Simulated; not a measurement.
MgO: energy above lowest point against volume scale

Free energy against uniform scaling of the volume at fixed shape and fractions; periodic cell, basis, potentials, k mesh and filling as listed. The results are calculated, by an electronic-structure code.

The cell before it is scaled or strained (space group P-6m2, No. 187):
```
MgO
1.0
      2.9380     0.0000     0.0000
     -1.4690     2.5444     0.0000
      0.0000     0.0000     2.6797
Mg O
1 1
Direct
  0.00000 0.00000 0.00000
  0.33333 0.66667 0.50000
```

Settings of every row: functional LDA; dispersion none; potentials all-electron LAPW; k mesh 12x12x8; k shift 0x0x0; occupations fixed; smearing width 0 eV; spin none; basis error target 0.002 eV/atom.

Limits: the cell comes from a prototype or a list of computed structures and needn't be the stable phase.

| row | volume scale | V (Å³/atom) | energy above lowest point (meV/atom) |
| --- | --- | --- | --- |
| 1 | 0.92 | 9.215 | 0 |
| 2 | 0.96 | 9.615 | ? |
| 3 | 1 | 10.016 | 18 |
| 4 | 1.04 | 10.417 | 46.6 |
| 5 | 1.08 | 10.817 | 84.9 |

Question: what energy above lowest point should row 2 give?

Worked fit of energy above lowest point. Take u = (V_r/V)^(2/3) − 1 with V_r = 10.216 Å³ an atom, which is twice the finite (Eulerian) strain; such expansions in the strain, on which the Birch-Murnaghan equation of state is built, carry the rest volume and the bulk modulus. The shown rows have u = 0.07117, 0.01327, -0.01291, -0.03739. Least squares give energy above lowest point = 30.9 − 1096.2 × u + 9302 × u² meV/atom; a straight line predicts inner rows, each left out in turn, worse (root mean square 17 against 0.014 meV/atom). All shown rows lie on it to the printed digit. Its lowest point lies at u = 0.0589, or V = 9.375 Å³ an atom, and the curvature there gives the bulk modulus at fixed shape and fractions, B = (4/9)(1 + u)² E″(u)/V = 158 GPa. Letting shape and atoms relax would as a rule lower it, by much in layered, chain or molecular crystals. The withheld row has u = 0.04125, so the fit gives 30.9 − 1096.2 × (0.04125) + 9302 × (0.04125)² = 1.5 meV/atom.

The calculation gave 1.5 meV/atom. The fit meets it to the printed digit.

Timing: 5 timed runs behind this (inputs of 2 atoms) needed 6.6 to 9.4 s of wall time each (median 7.7 s), on one thread of Intel Xeon at 2.3 GHz. The hosts were shared, and the program was a development build.
